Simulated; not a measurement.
# MgMoN$_{2}$, single point

We look at MgMoN$_{2}$: the coordinates of a database entry, unrelaxed (space group P6_3/mmc), with 8 atoms per cell. Forces or pressure are large there, so the entry is far from the computed equilibrium and may be faulty or of a sample under other conditions. Source: COD entry 7208132, which need not be the ambient phase.

The calculation used a development build ahead of 0.2.0, DFT, PBE, PAW, plane waves, scalar-relativistic.

The input:

```yaml
crystal:
  lattice:
    - [2.91081074, 0.0, 0.0]
    - [-1.45540537, 2.52083605, 0.0]
    - [0.0, 0.0, 10.55029]
  atoms:
    - { symbol: Mg, position: [0.0, 0.0, 0.0] }
    - { symbol: Mg, position: [0.0, 0.0, 0.5] }
    - { symbol: Mo, position: [0.33333333, 0.66666667, 0.75], spin: 2.0 }
    - { symbol: Mo, position: [0.66666667, 0.33333333, 0.25], spin: -2.0 }
    - { symbol: "N", position: [0.33333333, 0.66666667, 0.1384] }
    - { symbol: "N", position: [0.66666667, 0.33333333, 0.6384] }
    - { symbol: "N", position: [0.33333333, 0.66666667, 0.3616] }
    - { symbol: "N", position: [0.66666667, 0.33333333, 0.8616] }
magnetization:
  spin_polarized: true
hamiltonian:
  xc: pbe
  pseudopotentials: { kind: paw }
basis:
  ecutwfc: 420
kpoints:
  mp_grid: { grid: [8, 8, 2] }
scf:
  occupations: { method: fermi_dirac, width: 0.1 }
  lower_state_search: "off"
output:
  forces: true
  stress: true
```

Program output, abridged:

```
Pseudopotentials: kind: paw
Pseudopotential: Mg, paw, valence charge 10, recommended cutoff 420 eV (normal), Mg.paw
Pseudopotential: Mo, paw, valence charge 14, recommended cutoff 420 eV (normal), Mo.paw
Pseudopotential: N, paw, valence charge 5, recommended cutoff 420 eV (normal), N.paw
Functional definition: PBE
Crystal: 8 atoms, lattice volume = 77.415 Å³
Basis set: ecut = 420 eV, 1523 PW (Γ), exchange–correlation on 40×40×144 points (8 copies of the dense FFT grid, shifted against one another)
Bands: 44, of which v1, the nominal top of the filled ones, is band 34 counted from 1 (33 counted from 0)
Symmetry: 12 space group operations
Space group: P-6m2 (ITA 187), of the structure as read, at distance tolerance 4.3e-5 Å
Magnetic group: BNS 194.267 (UNI 1497), of the structure as read, at distance tolerance 4.3e-5 Å
k-points: 20 of 128 (time reversal used)
Non-local potential: Mg, projectors of the file, l = 0: 3, l = 1: 2, l = 2: 1
Non-local potential: Mo, projectors of the file, l = 0: 3, l = 1: 2, l = 2: 2, l = 3: 1
Non-local potential: N, projectors of the file, l = 0: 2, l = 1: 2, l = 2: 1
Initial density: superposition of atomic densities (chi_scale 0.1, normalization cell, long waves kept (reshape's long-wave potential 0.28 eV rms))
Starting moments: Σ|m| = 4 μB on 2 of 8 sites
Starting magnetic order: antiferromagnet; an inversion exchanges its spin sublattices: spin-degenerate at every k-point
Initial wavefunctions: pseudopotential atomic-orbital guess
Functional: x = pbe(κ = 0.804, μ = 0.2195149727645171), c = pbe(β = 0.06672455060314922)
SCF iter   1: F=—  HF=-15310.431223 eV  |F-HF|=—  |Δ(HF+E_count)|=         —  Δρ=1.12e-1 (↑1.12e-1 ↓1.12e-1)  dr2=4.17e1  dr2_m=3.17e0  M=0.000 μB ∫|m|=0.526 μB  β_m=0.30  ethr=3.10e-3  ⟨swp⟩=5.7  Hψ=7293  notcnv=0
preconditioner: auto → Kerker (q_TF=auto, 2.670 Å⁻¹)  [metal: Δε(μ)=0.195 eV  Ē_g=12.275 eV  σ=0.100 eV  W_gap=0.41  n_scr=26 (ndim 8)  ℏωp=25.3 eV  f_vac=0.000  D(μ)=0.43/eV (n_scr^D=2)]
spin=Collinear: Kerker preconditioning applied to the charge; magnetization (m = ρ↑ − ρ↓) channel mixes plain (no charge-response kernel on spin).
SCF iter   2: F=—  HF=-15304.466340 eV  |F-HF|=—  |Δ(HF+E_count)|=    5.96e0  Δρ=6.89e-2 (↑6.89e-2 ↓6.89e-2)  dr2=1.51e1  dr2_m=1.61e0  M=0.000 μB ∫|m|=0.477 μB  β_m=0.30  ethr=3.10e-3  ⟨swp⟩=3.0  Hψ=3490  notcnv=0  defer=56
SCF iter   3: F=—  HF=-15301.956453 eV  |F-HF|=—  |Δ(HF+E_count)|=    2.51e0  Δρ=4.02e-2 (↑4.02e-2 ↓4.02e-2)  dr2=1.61e0  dr2_m=7.68e-1  M=-0.000 μB ∫|m|=0.502 μB  β_m=0.30  ethr=3.10e-3  ⟨swp⟩=3.0  Hψ=3704  notcnv=0  defer=36
SCF iter   4: F=—  HF=-15301.970926 eV  |F-HF|=—  |Δ(HF+E_count)|=   1.45e-2  Δρ=2.79e-2 (↑2.79e-2 ↓2.79e-2)  dr2=1.21e0  dr2_m=4.23e-1  M=0.000 μB ∫|m|=0.370 μB  β_m=0.30  ethr=2.37e-3  ⟨swp⟩=2.2  Hψ=2960  notcnv=0  defer=30
SCF iter   5: F=—  HF=-15301.858720 eV  |F-HF|=—  |Δ(HF+E_count)|=   1.12e-1  Δρ=1.90e-2 (↑1.90e-2 ↓1.90e-2)  dr2=2.15e-1  dr2_m=2.13e-1  M=0.000 μB ∫|m|=0.330 μB  β_m=0.30  ethr=1.78e-3  ⟨swp⟩=3.0  Hψ=2801  notcnv=0  defer=30
SCF iter   6: F=—  HF=-15301.875637 eV  |F-HF|=—  |Δ(HF+E_count)|=   1.69e-2  Δρ=1.43e-2 (↑1.43e-2 ↓1.43e-2)  dr2=1.57e-1  dr2_m=1.20e-1  M=-0.000 μB ∫|m|=0.245 μB  β_m=0.30  ethr=3.16e-4  ⟨swp⟩=2.0  Hψ=3402  notcnv=0  defer=34
SCF iter   7: F=—  HF=-15301.866773 eV  |F-HF|=—  |Δ(HF+E_count)|=   8.86e-3  Δρ=9.61e-3 (↑9.61e-3 ↓9.61e-3)  dr2=3.25e-3  dr2_m=6.45e-2  M=-0.000 μB ∫|m|=0.200 μB  β_m=0.30  ethr=2.31e-4  ⟨swp⟩=2.5  Hψ=2631  notcnv=0  defer=34
Mixer restart at iter 7: flushing history
spin-set hold released at iteration 7 (site moments contracting): the magnetisation degrees of freedom join the quasi-Newton model from the next iteration; the mixer history was flushed
SCF iter   8: F=—  HF=-15301.879435 eV  |F-HF|=—  |Δ(HF+E_count)|=   1.27e-2  Δρ=7.14e-3 (↑7.14e-3 ↓7.14e-3)  dr2=1.98e-3  dr2_m=3.56e-2  M=0.000 μB ∫|m|=0.160 μB  β_m=0.65  ethr=4.79e-6  ⟨swp⟩=2.4  Hψ=2332  notcnv=0  defer=34
SCF iter   9: F=—  HF=-15301.896272 eV  |F-HF|=—  |Δ(HF+E_count)|=   1.68e-2  Δρ=6.64e-4 (↑6.64e-4 ↓6.64e-4)  dr2=2.32e-4  dr2_m=2.91e-4  M=0.000 μB ∫|m|=0.027 μB  β_m=0.82  ethr=2.91e-6  ⟨swp⟩=2.0  Hψ=2682  notcnv=0  defer=34
SCF iter  10: F=—  HF=-15301.896491 eV  |F-HF|=—  |Δ(HF+E_count)|=   2.19e-4  Δρ=2.17e-4 (↑2.17e-4 ↓2.17e-4)  dr2=7.35e-5  dr2_m=2.37e-5  M=0.000 μB ∫|m|=0.008 μB  β_m=0.91  ethr=3.41e-7  ⟨swp⟩=2.1  Hψ=2600  notcnv=0  defer=28
SCF iter  11: F=—  HF=-15301.896332 eV  |F-HF|=—  |Δ(HF+E_count)|=   1.59e-4  Δρ=9.78e-5 (↑9.78e-5 ↓9.78e-5)  dr2=4.53e-5  dr2_m=1.52e-7  M=0.000 μB ∫|m|=0.001 μB  β_m=0.76  ethr=1.08e-7  ⟨swp⟩=2.0  Hψ=2659  notcnv=0  defer=28
SCF iter  12: F=—  HF=-15301.896324 eV  |F-HF|=—  |Δ(HF+E_count)|=   7.98e-6  Δρ=2.47e-5 (↑2.47e-5 ↓2.47e-5)  dr2=4.00e-6  dr2_m=2.04e-7  M=0.000 μB ∫|m|=0.001 μB  β_m=0.88  ethr=6.66e-8  ⟨swp⟩=2.0  Hψ=2140  notcnv=0  defer=28
SCF iter  13: F=—  HF=-15301.896323 eV  |F-HF|=—  |Δ(HF+E_count)|=   9.37e-7  Δρ=7.61e-6 (↑7.61e-6 ↓7.60e-6)  dr2=1.84e-7  dr2_m=2.08e-8  M=0.000 μB ∫|m|=0.000 μB  β_m=0.85  ethr=5.89e-9  ⟨swp⟩=2.0  Hψ=2348  notcnv=0  defer=28
iter 14 did not close the SCF: its close was put off for a magnetic moment that had not settled (scf_convergence_deferred on its scf_iter line)
SCF iter  14: F=-15301.896323 eV  HF=-15301.896323 eV  |F-HF|=2.53e-9  |Δ(HF+E_count)|=   5.89e-8  Δρ=2.10e-6 (↑2.09e-6 ↓2.10e-6)  dr2=2.18e-9  dr2_m=2.63e-9  M=0.000 μB ∫|m|=0.000 μB  β_m=0.93  ethr=1.47e-10  ⟨swp⟩=4.0  Hψ=5585  notcnv=0
SCF iter  15: F=-15301.896323 eV  HF=-15301.896323 eV  |F-HF|=6.73e-11  |Δ(HF+E_count)|=   4.21e-9  Δρ=3.34e-7 (↑3.34e-7 ↓3.30e-7)  dr2=4.89e-11  dr2_m=6.26e-11  M=0.000 μB ∫|m|=0.000 μB  ethr=3.21e-12  ⟨swp⟩=1.0  Hψ=4929  notcnv=0
WARN: the starting moments were not kept: the SCF closed with an absolute magnetisation of 9.5e-6 μB, where they sum to 4 μB in size (2 sites). That is at most 0.1 of that sum. Measured as dr2_m measures the in/out step, that magnetisation stands 9.2e-12 eV from none, at or under the dr2_threshold of 1.0e-7 eV: it is no larger than a step whose dr2_m would equal this threshold. The system may hold no moment; this SCF shows only that its start led to no more than that. [...]
SCF 1 converged in 15 iterations: F = -15301.896323 eV  dr2 = 4.89e-11
  greatest PAW one-centre occupation: 1.000 electrons in one spin orbital (limit 2), on the Mg atom at site 1 (counted from 0), in its partial waves of l = 0
SCF converged after 15 iterations
Magnetization: 0.0000 μB (34.0000 up, 34.0000 down)
Absolute magnetization: 0.0000 μB (∫|ρ↑−ρ↓|, with the PAW one-centre terms)
Spin contamination: 0.0000 ħ² per cell (⟨S²⟩ above its minimum at these occupations)
Per-site moments (μB) at R_I (Å): [(-6.9413e-11, 0.9183), (-6.9413e-11, 0.9183), (7.5357e-7, 0.8464), (-7.5173e-7, 0.8464), (-7.0115e-7, 0.8464), (7.0031e-7, 0.8464), (-7.0115e-7, 0.8464), (7.0031e-7, 0.8464)]
Free energy (F): -15301.896323 eV
Harris-Foulkes:  -15301.896323 eV  (|F-HF|=6.73e-11)
Internal energy: -15301.887407 eV  (E = F + TS)
E sigma→0 (E₀):  -15301.891865 eV
Entropy (-TS):   -0.008916 eV (-1.114 meV/atom)
Fermi energy:    17.097071 eV
--- Per-component energies (eV) ---
  E_band       = -632.432570
  E_kinetic    = 1576.512684
  E_local      = -4977.990377  (includes V_loc(G=0)·N_el)
  E_nonlocal   = 654.079803
  E_hartree    = 1691.079819
  E_xc         = -674.007922
  E_vxc        = -850.283721  (∫ρ·V_xc dr)
  E_paw        = -7494.511362  (= ΣΔE_a)
  E_vpaw       = -416.910977  (= ΣTr[D̂ρ^β])
  E_aug_tail   = 0.000534  (compensation charges beyond the density's cutoff)
  E_ewald      = -6077.050586
  E_smearing   = -0.008916  (= −TS)
  E_closure    = -0.000000  (closes the sum)
  Σ components = -15301.896323   (vs F -15301.896323, Δ=0.00e0)
--- Forces (eV/Å), atoms counted from 1 ---
  atom   1  Mg     0.00000000    -0.00000000     0.00000009
  atom   2  Mg     0.00000000    -0.00000000    -0.00000009
  atom   3  Mo     0.00000000    -0.00000000     0.00000000
  atom   4  Mo     0.00000000     0.00000000     0.00000000
  atom   5  N     -0.00000000     0.00000000    -3.60219509
  atom   6  N     -0.00000000    -0.00000000    -3.60219514
  atom   7  N      0.00000000     0.00000000     3.60219509
  atom   8  N     -0.00000000    -0.00000000     3.60219514
  max |Σ_I F_I| component: 8.88e-16 eV/Å
--- Stress (GPa, compression-positive) ---
       10.854019       0.000000       0.000000
        0.000000      10.854019       0.000000
        0.000000       0.000000      22.492562
  P = ⅓ Tr σ = 14.7335 GPa (147.335 kbar)
```

The log names the space group P-6m2, not the crystal's P6_3/mmc, as the starting moments make like atoms unequal.

The program warns that the starting moments weren't kept.

The run took 9.9 s on 2 threads of Arm Neoverse V2, on a shared host, peak memory 0.38 GiB.
